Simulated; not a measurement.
## Debugging a calculation of Sn

Intended: Sn, PBEsol, plane waves and PAW. The input:

```yaml
crystal:
  lattice:
    - [-1.59075, 1.59075, 2.91565]
    - [1.59075, -1.59075, 2.91565]
    - [1.59075, 1.59075, -2.91565]
  atoms:
    - { symbol: Sn, position: [0.0, 0.0, 0.0] }
basis:
  ecutwfc: 420
kpoints:
  mp_grid: { grid: [18, 18, 18] }
hamiltonian:
  xc: pbesol
scf:
  occupations: { method: gaussian, width: 0.1 }
output:
  forces: true
  stress: true
  eigenvalues: true
magnetization:
  spin_orbit: true
```

Command:

```bash
dft run input.yaml --threads 1 --pin off --max-ram 2560MiB --backend cpu --events-out ev --progress --plain --runs-dir out
```

From the log:

```text
Error: inconsistent input (magnetization.spin_orbit, magnetization.noncollinear): true requires noncollinear: true — spin–orbit coupling acts on 2-spinor wavefunctions; set both flags
```

Problem. What is wrong, and how is it cured?

Solution. The fault is spin-orbit coupling without non-collinear spin. The coupling acts on two-component spinors. The cure is the spin-orbit key removed, as no coupling was intended (to keep it, non-collinear spin must be switched on).

Mended input, as a difference:

```diff
-magnetization:
-  spin_orbit: true
```

Result of the mended run: a pressure of -4.11 GPa, no gap.

Time of the mended run: 23 s on 1 thread of Intel(R) Xeon(R) Processor @ 2.50GHz (Skylake/Cascade Lake) (shared host), peak memory 0.45 GiB.

This form isn't the element's structure at ambient conditions.